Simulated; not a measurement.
Runs of the program on InBi. The structure is tetragonal, space group P4/nmm (No. 129). The conventional cell has a = 4.959 Å, b = 4.959 Å, c = 4.840 Å, α = 90.00°, β = 90.00°, γ = 90.00°. Around Bi (site symmetry 4mm) lie 4 In at 3.12 Å. Around In (site symmetry -4m2) lie 4 Bi at 3.12 Å and 4 In at 3.51 Å.

| task | level | spin | cell | k mesh | points for each segment of the path | gap on the mesh (eV) | pressure (GPa) | relaxed volume (Å³/atom) | largest force (eV/Å) |
| --- | --- | --- | --- | --- | --- | --- | --- | --- | --- |
| relaxation of cell and atoms | PBEsol | off | relaxed | 6 × 6 × 6 | - | - | 0.0 | (c) | - |
| relaxation of cell and atoms | LDA | off | relaxed | 6 × 6 × 6 | - | - | 0.0 | 28.40 | - |
| band structure | LDA | off | as given | 6 × 6 × 6 | 14 | none | (a) | - | 0.11 |
| band structure | LDA | SOC, no magnetisation | as given | 5 × 5 × 5 | 14 | none | -1.4 | - | 0.07 |
| band structure | PBEsol | off | as given | 6 × 6 × 6 | 14 | none | (b) | - | 0.02 |

Alike in all rows: potentials or basis built-in PAW; cutoff (eV) 420; smearing fermi-dirac 0.05 eV.

Q: Fill in the values left out.

A: (a) -2.3; (b) -0.8; (c) 29.17.

Caveats: the PAW data sets come from PBE, with cores solved anew for the run's functional, which leaves a small shift of forces and pressure; spin-orbit coupling is left out, which moves the levels of the heavy elements (some runs); the plane-wave basis is chosen anew once the cell has moved, so the energies of steps on either side of that aren't comparable (some runs).

A k mesh can miss the band edges, and rows without SOC leave out spin-orbit coupling on Bi, In.

A gap of «none» marks a metal or a gap under the smearing width.

Runs at the PBE level aren't shown here.

Wall time of the runs with 4 atoms in the input: LDA band structure, 3.3 s; PBEsol band structure, 3.5 s; PBEsol cell relaxation, 4.5 s; LDA cell relaxation, 5.4 s; LDA band structure with spin-orbit coupling, 40 s. They ran on 2 threads of AMD EPYC 9R45 (Zen 5). Launch command: `dft run input.yaml --threads 2 --pin off --max-ram 5632MiB --backend cpu --events-out ev --progress --plain --runs-dir out`. Each time covers all that its run computed. The hosts were shared, and the program was a development build.
